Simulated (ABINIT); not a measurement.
ScAs:

```
As Sc
1.0
     0.00000    2.73200    2.73200
     2.73200    0.00000    2.73200
     2.73200    2.73200    0.00000
As Sc
1 1
Direct
  0.50000 0.50000 0.50000
  0.00000 0.00000 0.00000
```

Base run:

- Program: ABINIT 10.8.3 (patched build)
- Functional: revPBE
- Potentials or basis: JTH PAW PBE v2.0
- Cutoff: 408 eV
- k mesh: 8 × 8 × 8
- Occupations: fermi-dirac, width 0.05 eV
- Spin: spin-orbit coupling, no magnetisation

Its results: band gap on the k mesh none (metal or under the smearing width); pressure 2.7 GPa.

Problem. The run is repeated on the same cell with these changes: functional from revPBE to AM05. What comes out?

Solution. Band gap on the k mesh none (metal or under the smearing width); pressure -2.6 GPa.

AM05 binds more tightly than revPBE, so the same cell stands under less pressure.

Caveats: the PAW data sets were made with another functional, which shifts forces and pressure a little.

Cost: of two timed runs behind this (inputs of 2 atoms), the shorter needed 5.5 min of wall time and the longer 6.1 min, on one thread of Intel Xeon Platinum 8259CL (Skylake/Cascade Lake). The hosts were shared with other jobs, which can slow a run.
